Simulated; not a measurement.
MgO: changes ranked by their effect on the gap on the k mesh

```yaml
crystal:
  lattice:
    - [0.00000, 2.13515, 2.13515]
    - [2.13515, 0.00000, 2.13515]
    - [2.13515, 2.13515, 0.00000]
  atoms:
    - { symbol: Mg, position: [0.00000, 0.00000, 0.00000] }
    - { symbol: O, position: [0.50000, 0.50000, 0.50000] }
```

Atom numbers follow the list: Mg1, O2.

The structure is an experimental refinement, used without relaxation. It was measured hot, at 1305 K.

Theory: DFT, PBE, all-electron LAPW, scalar-relativistic.

The runs use a Γ-centred 10×10×10 k mesh, Fermi–Dirac smearing of 0.01 eV, basis error target 0.5 meV/atom, no spin polarisation.

Semilocal functionals give too small gaps.

In this reference run the gap on the k mesh is 4.35 eV. Each change below is made alone, on the same k mesh, with fractional coordinates held unless an atom is moved; x, y and z are the Cartesian axes.

Order the changes by the shift of the gap on the k mesh, most negative first.
A. volume scaled by 1.05
B. no relativity
C. functional pbesol
D. volume scaled by 1.025
E. volume scaled by 0.95
F. volume scaled by 0.975

A (-0.44 eV), D (-0.22 eV), C (-0.10 eV), B (+0.05 eV), F (+0.24 eV), E (+0.49 eV).

Cost: 6 timed runs behind this (inputs of 2 atoms) needed 5.1 to 9.1 s of wall time each (median 5.4 s), on one thread (processor not recorded). The program was a development build.
